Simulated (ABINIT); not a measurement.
BaO2:

```
Ba O
1.0
    -1.90080    1.90080    3.38930
     1.90080   -1.90080    3.38930
     1.90080    1.90080   -3.38930
Ba O
1 2
Direct
  0.00000 0.00000 0.00000
  0.60930 0.60930 0.00000
  0.39070 0.39070 0.00000
```

- Program: ABINIT 10.8.3 (patched build)
- Task: single point
- Functional: PBE
- Potentials or basis: JTH PAW PBE v2.0
- Cutoff: 626 eV
- k mesh: 10 × 10 × 10
- Occupations: fermi-dirac, width 0.05 eV
- Spin: no spin polarisation

On this cell: pressure 4.3 GPa; largest force 0.065 eV/Å; band gap on the k mesh 2.17 eV, direct.

The same run follows on a disturbed copy (atoms moved at random, drawn with an rms of 0.05 Å):

```
Ba O
1.0
    -1.90080    1.90080    3.38930
     1.90080   -1.90080    3.38930
     1.90080    1.90080   -3.38930
Ba O
1 2
Direct
  0.01543 0.00046 0.01551
  0.62127 0.61583 0.00499
  0.40113 0.39924 0.01494
```

Question: What does the disturbed cell give?

Answer: The energy moves by +4.6 meV/atom; pressure 3.5 GPa; largest force 0.715 eV/Å; band gap on the k mesh 2.32 eV, direct.

Forces on the atoms (eV/Å):
```
Ba   0.035 -0.092  0.105
O    0.018  0.059 -0.712
O   -0.053  0.032  0.608
```

Stress tensor (GPa, compression positive):
```
 4.05 -0.02  0.18
-0.02  4.06  0.07
 0.18  0.07  2.41
```

Caveats: this set's barium file shifts pressures by 1.5 GPa and gaps by 0.1 eV against other sets; spin-orbit coupling is left out, which moves the levels of the heavy elements; the atomic spheres overlap (some runs).

A k mesh can miss the band edges.

Of two timed runs behind this (PBE single point; inputs of 3 atoms), the shorter took 96 s of wall time and the longer 8.4 min, on one thread of Arm Neoverse V1. Launch command: `abinit run.abi > log 2>&1`. The hosts were shared with other jobs, which can slow a run.
